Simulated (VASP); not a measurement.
Ca3AsCl3:

```
CELL_PARAMETERS angstrom
5.75617 0.00000 0.00000
0.00000 5.75617 0.00000
0.00000 0.00000 5.75617
ATOMIC_POSITIONS crystal
As 0.00000 0.00000 0.00000
Ca 0.00000 0.00000 0.50000
Ca 0.00000 0.50000 0.00000
Ca 0.50000 0.00000 0.00000
Cl 0.00000 0.50000 0.50000
Cl 0.50000 0.50000 0.00000
Cl 0.50000 0.00000 0.50000
```

The cell comes from a database or a generator and needn't be the stable form of this composition.

```yaml
Program: VASP 6.6.1
Task: single point
Functional: PBE
Potentials_or_basis: VASP PAW PBE potentials, release 64 (As, Ca_sv, Cl)
Cutoff: 520 eV
k_mesh: 5 × 5 × 5
Occupations: fermi-dirac, width 0.05 eV
Spin: no spin polarisation
```

On this cell: pressure 0.6 GPa; largest force zero by symmetry; band gap on the k mesh 1.81 eV, direct.

The same run follows on a disturbed copy (atoms moved at random, drawn with an rms of 0.05 Å):

```
As Ca Cl
1.0
     5.75617    0.00000    0.00000
     0.00000    5.75617    0.00000
     0.00000    0.00000    5.75617
As Ca Cl
1 3 3
Direct
  0.99521 0.00525 0.99863
  0.99863 0.00475 0.50721
  0.00229 0.50011 0.99934
  0.50246 0.99862 0.99811
  0.99713 0.49416 0.50810
  0.49725 0.50820 0.99902
  0.50154 0.00473 0.50138
```

Question: What does the disturbed cell give?

Answer: The energy moves by +3.7 meV/atom; pressure 0.6 GPa; largest force 0.391 eV/Å; band gap on the k mesh 1.82 eV, direct.

Forces in eV/Å, atoms in the order of the input:
```
As   0.228 -0.173  0.267
Ca   0.025 -0.089 -0.274
Ca  -0.048  0.138  0.091
Ca  -0.199  0.086  0.056
Cl   0.016  0.163 -0.128
Cl   0.037 -0.107  0.020
Cl  -0.058 -0.018 -0.031
```

Caveats: an odd mesh through Γ misses points on the zone boundary, where band edges often lie.

Run times: of two timed runs behind this (PBE single point; inputs of 7 atoms), the shorter needed 40 s of wall time and the longer 3.2 min, on one MPI rank of Intel Xeon 6975P-C (Granite Rapids). Launch command: `mpirun -np 1 vasp_std > vasp.out`. The hosts were shared, so the times are rough.
